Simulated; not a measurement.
# Fe3Si (P4/mmm): reference runs

Aim: a first look at Fe3Si with PBEsol, on the cell as given and on a disturbed one.

All numbers are computed with an electronic-structure code; they aren't measurements. Logs are shortened: lines on timing, memory, paths and dates and some standing lists are left out, and cuts for length are marked.

## (1) The crystal as given

The structure is tetragonal, space group P4/mmm (No. 123). The conventional cell has a = 2.836 Å, b = 2.836 Å, c = 5.507 Å, α = 90.00°, β = 90.00°, γ = 90.00°. Fe (site symmetry 4mm) has 4 Si at 2.41 Å and 5 Fe at 2.46 to 2.67 Å as nearest neighbours. Fe (site symmetry 4/mmm) has 8 Fe at 2.46 Å and 2 Si at 2.75 Å as nearest neighbours. Si (site symmetry 4/mmm) is surrounded by 10 Fe at 2.41 to 2.75 Å.

Measurements of this composition are mostly on another form, of space group No. 225.

## (2) Single point, PBEsol, collinear spin, ferromagnetic start

File input.yaml:

```yaml
crystal:
  lattice:
    - [2.835638, 0.0, 0.0]
    - [0.0, 2.835638, 0.0]
    - [0.0, 0.0, 5.507041]
  atoms:
    - { symbol: Fe, position: [0.5, 0.5, 0.242235], spin: 3.0 }
    - { symbol: Fe, position: [0.0, 0.0, 0.5], spin: 3.0 }
    - { symbol: Fe, position: [0.5, 0.5, 0.757765], spin: 3.0 }
    - { symbol: Si, position: [0.0, 0.0, 0.0] }
kpoints:
  mp_grid: { grid: [9, 9, 5] }
scf:
  occupations: { method: fermi_dirac, width: 0.05 }
hamiltonian:
  xc: pbesol
  pseudopotentials: { kind: all_electron, lapw: { basis_error: 0.001 } }
magnetization:
  spin_polarized: true
output:
  forces: true
  stress: true
  eigenvalues: true
  populations: true
```

Potentials or basis: all-electron LAPW, scalar-relativistic.

Launch:

```sh
dft run input.yaml --threads 4 --pin off --max-ram 12288MiB --backend cpu --events-out ev --progress --plain --runs-dir out
```

Standard output:

```text
Warning: RAYON_NUM_THREADS=4 ignored (pool sized by the plan → 4); use --threads N
Fe: projections on atomic orbitals take those of the free atom 1s2 2s2 2p6 3s2 3p6 3d6 4s2, of charge +0.00 (hamiltonian.pseudopotentials.projection_atoms)
Si: projections on atomic orbitals take those of the free atom 1s2 2s2 2p6 3s2 3p2, of charge +0.00 (hamiltonian.pseudopotentials.projection_atoms)
LAPW: plane waves up to 9.092 Å⁻¹, error target 1.0e-3 eV per atom; small_component_spin mean_spin; Si in spheres of 1.180 Å, 12 of its electrons in bands, Dirac shells []; Fe in spheres of 1.228 Å, 16 of its electrons in bands, Dirac shells [] (how accurate: hamiltonian.pseudopotentials.lapw.basis_error, Limitations)
Engine: dft, aarch64-unknown-linux-gnu
Pseudopotentials: kind: all_electron
Pseudopotential: Fe, LAPW, valence charge 16, lapw/all_electron/scalar/gaussian/Fe, Koelling and Harmon's equation, gaussian nucleus
Pseudopotential: Si, LAPW, valence charge 12, lapw/all_electron/scalar/gaussian/Si, Koelling and Harmon's equation, gaussian nucleus
Functional definition: PBEsol
  exchange = pbesol_x
  correlation = pbesol_c
Crystal: 4 atoms, lattice volume = 44.281 Å³
Basis set: ecut = 314.9372350327504 eV, 535 PW (Γ), exchange–correlation at level 2
Bands: 42, of which v1, the nominal top of the filled ones, is band 30 counted from 1 (29 counted from 0)
Symmetry: 16 space group operations
Space group: P4/mmm (ITA 123), of the structure as read, at distance tolerance 3.5e-5 Å
Magnetic group: BNS 123.339 (UNI 999), of the structure as read, at distance tolerance 3.5e-5 Å
k-points: 45 of 405
Non-local potential: Fe, projectors of the file, none
Non-local potential: Si, projectors of the file, none
Initial density: superposition of atomic densities (chi_scale 0.1, normalization cell)
Starting moments: Σ|m| = 9 μB on 3 of 4 sites
Initial wavefunctions: plane waves of lowest kinetic energy (no species holds an atomic orbital)
Functional: x = pbesol(κ = 0.804, μ = 0.12345679012345678), c = pbesol(β = 0.046)
iter 1 solved again at ethr=1.10e-3 eV; its pass at ethr=1.00e-1 eV (dr2=6.58e-1 eV) is discarded
SCF iter   1: F=—  HF=-111686.822074 eV  |F-HF|=—  |Δ(HF+E_count)|=         —  Δρ=5.41e-2 (↑4.68e-2 ↓5.41e-2)  dr2=6.58e-1  dr2_m=9.74e-1  M=5.584 μB ∫|m|=5.894 μB  β_m=0.30  ethr=1.10e-3  ⟨swp⟩=2.0  Hψ=26479  notcnv=0
Mixer restart at iter 1: flushing history
preconditioner: auto → Kerker (q_TF=auto, 2.870 Å⁻¹)  [metal: Δε(μ)=0.002 eV  Ē_g=8.937 eV  σ=0.050 eV  W_gap=0.01  n_scr=16 (ndim 8)  ℏωp=29.5 eV  f_vac=0.000  D(μ)=3.69/eV (n_scr^D=46)]
spin=Collinear: Kerker preconditioning applied to the charge; magnetization (m = ρ↑ − ρ↓) channel mixes plain (no charge-response kernel on spin).
SCF iter   2: F=—  HF=-111686.692942 eV  |F-HF|=—  |Δ(HF+E_count)|=   1.29e-1  Δρ=4.14e-2 (↑3.51e-2 ↓4.14e-2)  dr2=4.40e-1  dr2_m=5.58e-1  M=5.435 μB ∫|m|=5.783 μB  β_m=0.65  ethr=1.10e-3  ⟨swp⟩=2.0  Hψ=11160  notcnv=0
SCF iter   3: F=—  HF=-111686.682523 eV  |F-HF|=—  |Δ(HF+E_count)|=   1.04e-2  Δρ=1.08e-2 (↑9.25e-3 ↓1.08e-2)  dr2=2.13e-1  dr2_m=1.87e-2  M=4.742 μB ∫|m|=5.154 μB  β_m=0.53  ethr=7.34e-4  ⟨swp⟩=3.0  Hψ=11718  notcnv=0
iter 4 solved again at ethr=1.67e-6 eV; its pass at ethr=3.56e-4 eV (dr2=1.00e-3 eV) is discarded
SCF iter   4: F=—  HF=-111686.523830 eV  |F-HF|=—  |Δ(HF+E_count)|=   1.59e-1  Δρ=3.91e-3 (↑3.72e-3 ↓3.91e-3)  dr2=1.00e-3  dr2_m=5.32e-3  M=4.975 μB ∫|m|=5.406 μB  β_m=0.65  ethr=1.67e-6  ⟨swp⟩=2.5  Hψ=18683  notcnv=0
SCF iter   5: F=—  HF=-111686.530285 eV  |F-HF|=—  |Δ(HF+E_count)|=         —  Δρ=3.37e-3 (↑1.42e-3 ↓3.37e-3)  dr2=1.59e-2  dr2_m=5.19e-4  M=5.018 μB ∫|m|=5.436 μB  β_m=0.50  ethr=1.67e-6  ⟨swp⟩=3.0  Hψ=11955  notcnv=0
the basis was enlarged: its passes take 1.9 MiB over the memory plan, 4 of 4 planned eigensolver slots
SCF iter   6: F=—  HF=-111686.525487 eV  |F-HF|=—  |Δ(HF+E_count)|=   4.80e-3  Δρ=1.56e-3 (↑7.51e-4 ↓1.56e-3)  dr2=2.08e-3  dr2_m=3.31e-4  M=5.006 μB ∫|m|=5.419 μB  β_m=0.75  ethr=1.67e-6  ⟨swp⟩=3.0  Hψ=11078  notcnv=0
SCF iter   7: F=—  HF=-111686.525289 eV  |F-HF|=—  |Δ(HF+E_count)|=   1.97e-4  Δρ=3.99e-4 (↑2.75e-4 ↓3.99e-4)  dr2=3.41e-4  dr2_m=3.53e-6  M=4.983 μB ∫|m|=5.393 μB  β_m=0.78  ethr=1.67e-6  ⟨swp⟩=2.0  Hψ=10219  notcnv=0
SCF iter   8: F=—  HF=-111686.525217 eV  |F-HF|=—  |Δ(HF+E_count)|=   7.21e-5  Δρ=1.52e-4 (↑1.52e-4 ↓1.22e-4)  dr2=5.84e-5  dr2_m=6.96e-7  M=4.977 μB ∫|m|=5.384 μB  β_m=0.89  ethr=5.68e-7  ⟨swp⟩=2.0  Hψ=10219  notcnv=0
SCF iter   9: F=—  HF=-111686.525220 eV  |F-HF|=—  |Δ(HF+E_count)|=   2.67e-6  Δρ=3.50e-5 (↑2.61e-5 ↓3.50e-5)  dr2=3.24e-7  dr2_m=2.52e-7  M=4.978 μB ∫|m|=5.384 μB  β_m=0.87  ethr=9.73e-8  ⟨swp⟩=2.0  Hψ=10219  notcnv=0
SCF iter  10: F=—  HF=-111686.525219 eV  |F-HF|=—  |Δ(HF+E_count)|=   9.51e-7  Δρ=1.90e-5 (↑1.90e-5 ↓1.05e-5)  dr2=4.18e-7  dr2_m=4.86e-8  M=4.978 μB ∫|m|=5.385 μB  β_m=0.93  ethr=5.39e-10  ⟨swp⟩=2.7  Hψ=10568  notcnv=0
SCF iter  11: F=—  HF=-111686.525219 eV  |F-HF|=—  |Δ(HF+E_count)|=   1.68e-8  Δρ=3.52e-6 (↑2.57e-6 ↓3.52e-6)  dr2=8.27e-9  dr2_m=2.27e-9  M=4.979 μB ∫|m|=5.386 μB  β_m=0.92  ethr=5.39e-10  ⟨swp⟩=2.0  Hψ=10219  notcnv=0
SCF iter  12: F=—  HF=-111686.525219 eV  |F-HF|=—  |Δ(HF+E_count)|=   1.09e-8  Δρ=1.86e-6 (↑1.07e-6 ↓1.86e-6)  dr2=8.66e-9  dr2_m=3.06e-10  M=4.979 μB ∫|m|=5.386 μB  β_m=0.90  ethr=1.38e-11  ⟨swp⟩=2.8  Hψ=10724  notcnv=0
SCF iter  13: F=-111686.525219 eV  HF=-111686.525219 eV  |F-HF|=3.56e-8  |Δ(HF+E_count)|=   1.08e-9  Δρ=2.51e-6 (↑9.60e-7 ↓2.51e-6)  dr2=1.25e-8  dr2_m=2.58e-10  M=4.979 μB ∫|m|=5.386 μB  ethr=1.38e-11  ⟨swp⟩=2.0  Hψ=10219  notcnv=0
SCF 1 converged in 13 iterations: F = -111686.525219 eV  dr2 = 1.25e-8
SCF converged after 13 iterations
Magnetization: 4.9787 μB (32.4893 up, 27.5107 down)
Absolute magnetization: 5.3856 μB (∫|ρ↑−ρ↓|)
Spin contamination: 0.0891 ħ² per cell (⟨S²⟩ above its minimum at these occupations)
Per-site moments (μB) at R_I (Å): [(1.2526515612838907, 1.2283591864848717), (2.6558394091477737, 1.2283591864848717), (1.2526515612838907, 1.2283591864848717), (-0.07082282608602597, 1.1799539428932906)]
Free energy (F): -111686.525219 eV
Harris-Foulkes:  -111686.525219 eV  (|F-HF|=3.56e-8)
Internal energy: -111686.497080 eV  (E = F + TS)
E sigma→0 (E₀):  -111686.511149 eV
Entropy (-TS):   -0.028139 eV (-7.035 meV/atom)
Fermi energy:    18.454389 eV
--- Per-component energies (eV) ---
  E_band       = -1247.764774
  E_kinetic    = 113116.341633
  E_xc         = -5027.103418
  E_electrostatic = -219775.735295  (all electrons and nuclei)
  E_smearing   = -0.028139  (= −TS)
  E_closure    = 0.000000  (closes the sum)
  E_atoms      = -111650.309204  (free atoms, spherical and without spin; not in F)
  Σ components = -111686.525219   (vs F -111686.525219, Δ=0.00e0)
  Basis errors (estimates in eV, not in F): energy 2.2e-4 per atom: plane waves 1.8e-4 (9.3e-5 summed), levels above the bands 7.9e-97, relativity 2.1e-8, radial functions 3.7e-5, core shells 6.3e-9; eigenvalues (radial functions only) 1.1e-6; not estimated: angular momenta, meshes, grids; target (lapw.basis_error) 1.0e-3; muffin-tin radii Si 1.180 Å, Fe 1.228 Å
--- Forces (eV/Å), atoms counted from 1 ---
  atom   1  Fe     0.00000000     0.00000000     0.08608591
  atom   2  Fe    -0.00000000     0.00000000     0.00000000
  atom   3  Fe     0.00000000     0.00000000    -0.08608591
  atom   4  Si     0.00000000     0.00000000     0.00000000
  max |Σ_I F_I| component: 3.11e-30 eV/Å
--- Stress (GPa, compression-positive) ---
       -8.447425       0.000000       0.000000
        0.000000      -8.447425       0.000000
        0.000000       0.000000      -9.754877
  P = ⅓ Tr σ = -8.8832 GPa (-88.832 kbar)
--- Band table (eV; the first three rows and the last of 90) ---
  k-point 0 ↑: bands = ["-115.2941", "-71.5860", "-71.5860", "-71.5591", "-69.7562", "-68.5450", "-68.5376", "-36.0352", "-35.8607", "-35.8607", "-34.7618", "-34.7446", "-34.7446", "-34.7431", "-34.7431", "-34.6506", "6.3289", "11.9454", "12.6358", "13.8663", "14.2952", "15.8052", "16.0819", "16.0819", "16.3875", "16.4974", "16.4974", "16.5221", "17.4046", "17.8048", "18.1965", "18.1965", "18.2693", "19.0905", "23.5039", "23.5039", "25.9420", "26.3180", "29.2813", "30.8220", "30.8220", "32.4617"]
  k-point 1 ↑: bands = ["-115.2941", "-71.5860", "-71.5860", "-71.5591", "-69.7562", "-68.5449", "-68.5378", "-36.0353", "-35.8607", "-35.8607", "-34.7519", "-34.7481", "-34.7481", "-34.7396", "-34.7396", "-34.6605", "6.4284", "11.0626", "13.1812", "13.9162", "14.6607", "15.5996", "16.0259", "16.0259", "16.3974", "16.6659", "16.6659", "16.6819", "17.5158", "17.7588", "18.0027", "18.0027", "18.3058", "19.3155", "23.7857", "23.7857", "24.6159", "26.3204", "29.4259", "29.6346", "29.6346", "33.8958"]
  k-point 2 ↑: bands = ["-115.2941", "-71.5860", "-71.5860", "-71.5591", "-69.7562", "-68.5445", "-68.5381", "-36.0355", "-35.8607", "-35.8607", "-34.7506", "-34.7506", "-34.7371", "-34.7371", "-34.7278", "-34.6845", "6.6146", "10.2623", "13.4261", "14.0117", "15.1663", "15.3335", "15.9686", "15.9686", "16.4140", "16.8592", "17.0356", "17.0356", "17.5691", "17.5691", "17.6939", "17.7015", "18.3547", "20.3349", "22.3213", "24.3163", "24.3163", "26.3243", "28.4459", "28.4459", "29.4434", "34.1931"]
  k-point 44 ↓: bands = ["-115.3090", "-71.6070", "-71.6070", "-71.5791", "-67.0710", "-67.0661", "-66.6810", "-33.4184", "-33.4159", "-33.3733", "-33.3692", "-33.3429", "-33.2967", "-32.9942", "-32.8878", "-32.8869", "11.8437", "13.6687", "13.8024", "14.0627", "15.4923", "16.4196", "16.4834", "16.8283", "16.9211", "17.2435", "19.1905", "19.2852", "19.7911", "19.9292", "20.0352", "20.1859", "20.7725", "20.8772", "21.3821", "22.2598", "22.6783", "24.8886", "27.2858", "27.8410", "29.3099", "29.4989"]
--- Löwdin populations: 4 sites ---
  site symbol       q [e]    m [muB]
     0     Fe     25.7550     1.2590
     1     Fe     25.5708     2.7104
     2     Fe     25.7550     1.2590
     3     Si     14.3010    -0.1362
  spilling = 0.006720 (of n_electrons = 92.000000)
```

Run time: 21 s. Hardware: 4 threads of Arm Neoverse V2, shared host; peak memory 0.8 GiB.

Results:

* Free energy: -111686.5252 eV
* Pressure: -8.9 GPa
* Largest force: 0.086 eV/Å
* Band gap on the k mesh: none (metal or under the smearing width)
* Net moment: 4.98 μB per cell
* Absolute moment: 5.39 μB per cell
* Site moments: Fe +1.25, +2.66; Si -0.07 μB

Forces in eV/Å, atoms in the order of the input:
```
Fe   0.000  0.000  0.086
Fe   0.000  0.000  0.000
Fe   0.000  0.000 -0.086
Si   0.000  0.000  0.000
```

Stress tensor (GPa, compression positive):
```
-8.45  0.00  0.00
 0.00 -8.45  0.00
 0.00  0.00 -9.75
```

Levels at points of the mesh, in eV from the Fermi level:
Spin up:
```
           k point  band 29  band 30  band 31  band 32  band 33  band 34  band 35  band 36  band 37  band 38
(0.00, 0.00, 0.00)    -1.05    -0.65    -0.26    -0.26    -0.19     0.64     5.05     5.05     7.49     7.86
```
Spin down:
| k point | band 25 | band 26 | band 27 | band 28 | band 29 | band 30 |
| --- | --- | --- | --- | --- | --- | --- |
| (0.00, 0.00, 0.00) | -0.48 | -0.48 | -0.37 | 0.25 | 0.44 | 1.28 |

(Continued in part 2 of 2.)
